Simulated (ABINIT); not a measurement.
# SnAs (Fm-3m) in ABINIT: notebook

The runs below take SnAs through equation of state, with LDA, PW91.

All numbers are computed with ABINIT 10.8.3 (patched build); they aren't measurements. Logs are shortened: lines on timing, memory, paths and dates and some standing lists are left out, and cuts for length are marked. The log counts tension as positive stress, the text compression.

### 1 The structure

The structure is cubic, space group Fm-3m (No. 225). Conventional cell: a = 5.681 Å, b = 5.681 Å, c = 5.681 Å, α = 90.00°, β = 90.00°, γ = 90.00°. Sn (site symmetry m-3m) is surrounded by 6 As at 2.84 Å. As (site symmetry m-3m) is surrounded by 6 Sn at 2.84 Å.

### 2 Equation of state, LDA, spin-orbit coupling, no magnetisation

run.abi reads:

```
# Datasets: one volume each
ndtset 7
getwfk -1
scalecart1 3*0.9795861087
scalecart2 3*0.9864848297
scalecart3 3*0.9932883884
scalecart4 3*1.0000000000
scalecart5 3*1.0066227096
scalecart6 3*1.0131594038
scalecart7 3*1.0196128224

# Pseudopotentials
pp_dirpath "./"
pseudos "Sn.LDA_PW-JTH_sp.xml, As.LDA_PW-JTH_sp.xml"

# Structure
acell 3*1.0 Angstrom
rprim
     0.0000000000     2.8405000000     2.8405000000
     2.8405000000     0.0000000000     2.8405000000
     2.8405000000     2.8405000000     0.0000000000
ntypat 2
znucl 50 33
natom 2
typat 1 2
xred
     0.0000000000     0.0000000000     0.0000000000
     0.5000000000     0.5000000000     0.5000000000

# Plane-wave basis
ecut 15.0
pawecutdg 30.0

# k points
kptopt 4
ngkpt 8 8 8
nshiftk 1
shiftk 0.0 0.0 0.0

# Exchange and correlation
ixc 7

# Bands and occupations
nband 18
occopt 3
tsmear 0.05 eV

# Spin
nspinor 2
nspden 1
pawspnorb 1

# SCF cycle
nstep 100
tolvrs 1.0e-9

# Output
iomode 3
prtwf 1
prtden 0
prteig 0
prtebands 0
```

Potentials or basis: JTH PAW LDA v2.0 sp.

Launch:

```
> abinit run.abi > log 2>&1
```

run.abo:

```text
.Version 10.8.3 of ABINIT
 DATASET    1 : space group F4 3 2 (#209); Bravais cF (face-center cubic)
================================================================================
 Values of the parameters that define the memory need for DATASET  1.
     intxc =       0    ionmov =       0      iscf =      17    lmnmax =      13
     lnmax =       5     mgfft =      27  mpssoang =       3    mqgrid =    3001
     natom =       2  nloc_mem =       2    nspden =       1   nspinor =       2
    nsppol =       1      nsym =      24    n1xccc =       1    ntypat =       2
    occopt =       3   xclevel =       1
       mpw =         869          nfft =       19683          nkpt =          32
 PAW method is used; the additional fine FFT grid is defined by:
   mgfftf=        40    nfftf =     64000
================================================================================
================================================================================
[... 71 lines left out ...]
 DATASET    7 : space group F4 3 2 (#209); Bravais cF (face-center cubic)
================================================================================
 Values of the parameters that define the memory need for DATASET  7.
     intxc =       0    ionmov =       0      iscf =      17    lmnmax =      13
     lnmax =       5     mgfft =      30  mpssoang =       3    mqgrid =    3001
     natom =       2  nloc_mem =       2    nspden =       1   nspinor =       2
    nsppol =       1      nsym =      24    n1xccc =       1    ntypat =       2
    occopt =       3   xclevel =       1
       mpw =         941          nfft =       27000          nkpt =          32
 PAW method is used; the additional fine FFT grid is defined by:
   mgfftf=        40    nfftf =     64000
================================================================================
================================================================================

--------------------------------------------------------------------------------
------------- Echo of variables that govern the present computation ------------
--------------------------------------------------------------------------------
 -outvars: echo values of preprocessed input variables --------
            acell      1.8897261259E+00  1.8897261259E+00  1.8897261259E+00 Bohr
              amu      1.18710000E+02  7.49215900E+01
             ecut      1.50000000E+01 Hartree
           getwfk          -1
              ixc           7
           jdtset        1    2    3    4    5    6    7
           kptopt           4
         kptrlatt        8    0    0      0    8    0      0    0    8
          kptrlen1     5.94896294E+01
          kptrlen2     5.99085843E+01
          kptrlen3     6.03217600E+01
          kptrlen4     6.07293518E+01
          kptrlen5     6.11315447E+01
          kptrlen6     6.15285139E+01
          kptrlen7     6.19204258E+01
            natom           2
            nband          18
           ndtset           7
            ngfft1         27      27      27
            ngfft2         30      30      30
            ngfft3         30      30      30
            ngfft4         30      30      30
            ngfft5         30      30      30
            ngfft6         30      30      30
            ngfft7         30      30      30
          ngfftdg          40      40      40
             nkpt          32
          nspinor           2
            nstep         100
             nsym          24
           ntypat           2
           occopt           3
        pawcpxocc           2
        pawecutdg      3.00000000E+01 Hartree
        pawspnorb           1
           prtden           0
        prtebands           0
           prteig           0
            rprim1     0.0000000000E+00  2.7825143418E+00  2.7825143418E+00
                       2.7825143418E+00  0.0000000000E+00  2.7825143418E+00
                       2.7825143418E+00  2.7825143418E+00  0.0000000000E+00
            rprim2     0.0000000000E+00  2.8021101588E+00  2.8021101588E+00
                       2.8021101588E+00  0.0000000000E+00  2.8021101588E+00
                       2.8021101588E+00  2.8021101588E+00  0.0000000000E+00
            rprim3     0.0000000000E+00  2.8214356673E+00  2.8214356673E+00
                       2.8214356673E+00  0.0000000000E+00  2.8214356673E+00
                       2.8214356673E+00  2.8214356673E+00  0.0000000000E+00
            rprim4     0.0000000000E+00  2.8405000000E+00  2.8405000000E+00
                       2.8405000000E+00  0.0000000000E+00  2.8405000000E+00
                       2.8405000000E+00  2.8405000000E+00  0.0000000000E+00
            rprim5     0.0000000000E+00  2.8593118066E+00  2.8593118066E+00
                       2.8593118066E+00  0.0000000000E+00  2.8593118066E+00
                       2.8593118066E+00  2.8593118066E+00  0.0000000000E+00
            rprim6     0.0000000000E+00  2.8778792865E+00  2.8778792865E+00
                       2.8778792865E+00  0.0000000000E+00  2.8778792865E+00
                       2.8778792865E+00  2.8778792865E+00  0.0000000000E+00
            rprim7     0.0000000000E+00  2.8962102220E+00  2.8962102220E+00
                       2.8962102220E+00  0.0000000000E+00  2.8962102220E+00
                       2.8962102220E+00  2.8962102220E+00  0.0000000000E+00
          spgroup         209
           tolvrs      1.00000000E-09
           tsmear      1.83746611E-03 Hartree
            typat      1  2
           useylm           1
           xangst1     0.0000000000E+00  0.0000000000E+00  0.0000000000E+00
                       2.7825143418E+00  2.7825143418E+00  2.7825143418E+00
           xangst2     0.0000000000E+00  0.0000000000E+00  0.0000000000E+00
                       2.8021101588E+00  2.8021101588E+00  2.8021101588E+00
           xangst3     0.0000000000E+00  0.0000000000E+00  0.0000000000E+00
                       2.8214356673E+00  2.8214356673E+00  2.8214356673E+00
           xangst4     0.0000000000E+00  0.0000000000E+00  0.0000000000E+00
                       2.8405000000E+00  2.8405000000E+00  2.8405000000E+00
           xangst5     0.0000000000E+00  0.0000000000E+00  0.0000000000E+00
                       2.8593118066E+00  2.8593118066E+00  2.8593118066E+00
           xangst6     0.0000000000E+00  0.0000000000E+00  0.0000000000E+00
                       2.8778792865E+00  2.8778792865E+00  2.8778792865E+00
           xangst7     0.0000000000E+00  0.0000000000E+00  0.0000000000E+00
                       2.8962102220E+00  2.8962102220E+00  2.8962102220E+00
            xcart1     0.0000000000E+00  0.0000000000E+00  0.0000000000E+00
                       5.2581900473E+00  5.2581900473E+00  5.2581900473E+00
            xcart2     0.0000000000E+00  0.0000000000E+00  0.0000000000E+00
                       5.2952207747E+00  5.2952207747E+00  5.2952207747E+00
            xcart3     0.0000000000E+00  0.0000000000E+00  0.0000000000E+00
                       5.3317406930E+00  5.3317406930E+00  5.3317406930E+00
            xcart4     0.0000000000E+00  0.0000000000E+00  0.0000000000E+00
                       5.3677670606E+00  5.3677670606E+00  5.3677670606E+00
            xcart5     0.0000000000E+00  0.0000000000E+00  0.0000000000E+00
                       5.4033162231E+00  5.4033162231E+00  5.4033162231E+00
            xcart6     0.0000000000E+00  0.0000000000E+00  0.0000000000E+00
                       5.4384036749E+00  5.4384036749E+00  5.4384036749E+00
            xcart7     0.0000000000E+00  0.0000000000E+00  0.0000000000E+00
                       5.4730441227E+00  5.4730441227E+00  5.4730441227E+00
             xred      0.0000000000E+00  0.0000000000E+00  0.0000000000E+00
                       5.0000000000E-01  5.0000000000E-01  5.0000000000E-01
            znucl       50.00000   33.00000

================================================================================

 chkinp: Checking input parameters for consistency, jdtset=   1.

 chkinp: Checking input parameters for consistency, jdtset=   2.
[... 40 lines left out ...]
 getcut: wavevector=  0.0000  0.0000  0.0000  ngfft=  40  40  40
         ecut(hartree)=     30.000   => boxcut(ratio)=   2.18164

--- Pseudopotential description ------------------------------------------------
- pspini: atom type   1  psp file is ./Sn.LDA_PW-JTH_sp.xml
 Pseudopotential format is: paw10
 basis_size (lnmax)=  5 (lmn_size= 13), orbitals=   0   0   1   1   2
 Spheres core radius: rc_sph= 2.70161971
 Shapefunction is SIN type: shapef(r)=[sin(pi*r/rshp)/(pi*r/rshp)]**2
 Radius for shape functions =  2.11181860
 Compensation charge density is not taken into account in XC energy/potential

- pspini: atom type   2  psp file is ./As.LDA_PW-JTH_sp.xml
 Pseudopotential format is: paw10
 basis_size (lnmax)=  4 (lmn_size=  8), orbitals=   0   0   1   1
 Spheres core radius: rc_sph= 2.10391912
 Shapefunction is BESSEL type: shapef(r,l)=aa(1,l)*jl(q(1,l)*r)+aa(2,l)*jl(q(2,l)*r)
 Radius for shape functions =  1.80731519
 Compensation charge density is not taken into account in XC energy/potential

   5.65892482E+02                                ecore*ucvol(ha*bohr**3)
--------------------------------------------------------------------------------

[... 1278 lines left out ...]
-Cartesian components of stress tensor (GPa)         [Pressure= -4.0893E+00 GPa]
- sigma(1 1)=  4.08931527E+00  sigma(3 2)=  0.00000000E+00
- sigma(2 2)=  4.08931527E+00  sigma(3 1)=  0.00000000E+00
- sigma(3 3)=  4.08931527E+00  sigma(2 1)=  0.00000000E+00

== END DATASET(S) ==============================================================
================================================================================

 -outvars: echo values of variables after computation  --------
            acell      1.8897261259E+00  1.8897261259E+00  1.8897261259E+00 Bohr
           etotal1    -1.0195334559E+01
           etotal2    -1.0196219142E+01
           etotal3    -1.0196697799E+01
           etotal4    -1.0196818339E+01
           etotal5    -1.0196620075E+01
           etotal6    -1.0196136467E+01
           etotal7    -1.0195396556E+01
            fcart1     4.5224060275E-48  1.0001678627E-31 -2.0003357255E-31
                      -4.5224060275E-48 -1.0001678627E-31  2.0003357255E-31
            fcart2     9.9317345305E-32 -9.9317345305E-32  9.9317345305E-32
                      -9.9317345305E-32  9.9317345305E-32 -9.9317345305E-32
            fcart3    -9.8637068161E-32  1.9727413632E-31 -2.9591120448E-31
                       9.8637068161E-32 -1.9727413632E-31  2.9591120448E-31
            fcart4     1.9595010894E-31  3.9190021788E-31 -5.8785032682E-31
                      -1.9595010894E-31 -3.9190021788E-31  5.8785032682E-31
            fcart5    -0.0000000000E+00 -0.0000000000E+00 -0.0000000000E+00
                      -0.0000000000E+00 -0.0000000000E+00 -0.0000000000E+00
[... 38 lines left out ...]
                       0.0000000000E+00  0.0000000000E+00  0.0000000000E+00
           xangst1     0.0000000000E+00  0.0000000000E+00  0.0000000000E+00
                       2.7825143418E+00  2.7825143418E+00  2.7825143418E+00
           xangst2     0.0000000000E+00  0.0000000000E+00  0.0000000000E+00
                       2.8021101588E+00  2.8021101588E+00  2.8021101588E+00
           xangst3     0.0000000000E+00  0.0000000000E+00  0.0000000000E+00
                       2.8214356673E+00  2.8214356673E+00  2.8214356673E+00
           xangst4     0.0000000000E+00  0.0000000000E+00  0.0000000000E+00
                       2.8405000000E+00  2.8405000000E+00  2.8405000000E+00
           xangst5     0.0000000000E+00  0.0000000000E+00  0.0000000000E+00
                       2.8593118066E+00  2.8593118066E+00  2.8593118066E+00
           xangst6     0.0000000000E+00  0.0000000000E+00  0.0000000000E+00
                       2.8778792865E+00  2.8778792865E+00  2.8778792865E+00
           xangst7     0.0000000000E+00  0.0000000000E+00  0.0000000000E+00
                       2.8962102220E+00  2.8962102220E+00  2.8962102220E+00
             xred      0.0000000000E+00  0.0000000000E+00  0.0000000000E+00
                       5.0000000000E-01  5.0000000000E-01  5.0000000000E-01
 Calculation completed.
```

It took 2.8 min on 1 thread of Arm Neoverse V1, shared host; peak memory 0.13 GiB.

Results:

* Equilibrium volume: 22.85 Å³/atom
* Bulk modulus: 77 GPa
* Pressure derivative of the bulk modulus: 4.7

Energy against volume, from the lowest point:
```tsv
volume (Å³/atom)	energy (meV/atom)
21.543	20.19
22.002	8.15
22.460	1.64
22.918	0.00
23.377	2.70
23.835	9.28
24.294	19.34
```

Caveat: pressures at fixed basis lie under the slope of the energies; this set keeps more shells in the core, which shifts pressures and gaps.

### 3 Equation of state, PW91

run.abi reads:

```
# Datasets: one volume each
ndtset 7
getwfk -1
scalecart1 3*0.9795861087
scalecart2 3*0.9864848297
scalecart3 3*0.9932883884
scalecart4 3*1.0000000000
scalecart5 3*1.0066227096
scalecart6 3*1.0131594038
scalecart7 3*1.0196128224

# Pseudopotentials
pp_dirpath "./"
pseudos "Sn.GGA_PBE-JTH.xml, As.GGA_PBE-JTH.xml"

# Structure
acell 4.0170736239 4.0170736239 4.0170736239 Angstrom
rprim
     0.0000000000     0.7071067812     0.7071067812
     0.7071067812     0.0000000000     0.7071067812
     0.7071067812     0.7071067812     0.0000000000
ntypat 2
znucl 50 33
natom 2
typat 1 2
xred
     0.0000000000     0.0000000000     0.0000000000
     0.5000000000     0.5000000000     0.5000000000

# Plane-wave basis
ecut 22.0
pawecutdg 44.0

# k points
kptopt 1
ngkpt 8 8 8
nshiftk 1
shiftk 0.0 0.0 0.0

# Exchange and correlation
ixc -109134

# Bands and occupations
nband 19
occopt 3
tsmear 0.05 eV

# SCF cycle
nstep 100
tolvrs 1.0e-9

# Output
iomode 3
prtwf 1
prtden 0
prteig 0
prtebands 0
```

Potentials or basis: JTH PAW PBE v2.0.

Launch:

```
> abinit run.abi > log 2>&1
```

Wall time 3.3 min (1 thread of Arm Neoverse V1, shared host); peak memory 0.16 GiB.

Results (log left out):

| Property | Result |
| --- | --- |
| Equilibrium volume | 24.55 Å³/atom (rough: see the caveat) |
| Bulk modulus | 62 GPa (rough) |

Energy against volume, from the lowest point:
| volume (Å³/atom) | energy (meV/atom) |
| --- | --- |
| 21.543 | 90.00 |
| 22.002 | 62.01 |
| 22.460 | 40.01 |
| 22.918 | 23.29 |
| 23.377 | 11.33 |
| 23.835 | 3.70 |
| 24.294 | 0.00 |

Caveat: pressures at fixed basis lie under the slope of the energies; the minimum lies near or beyond the end of the volumes run; the PAW data sets were made with another functional, which shifts forces and pressure a little.
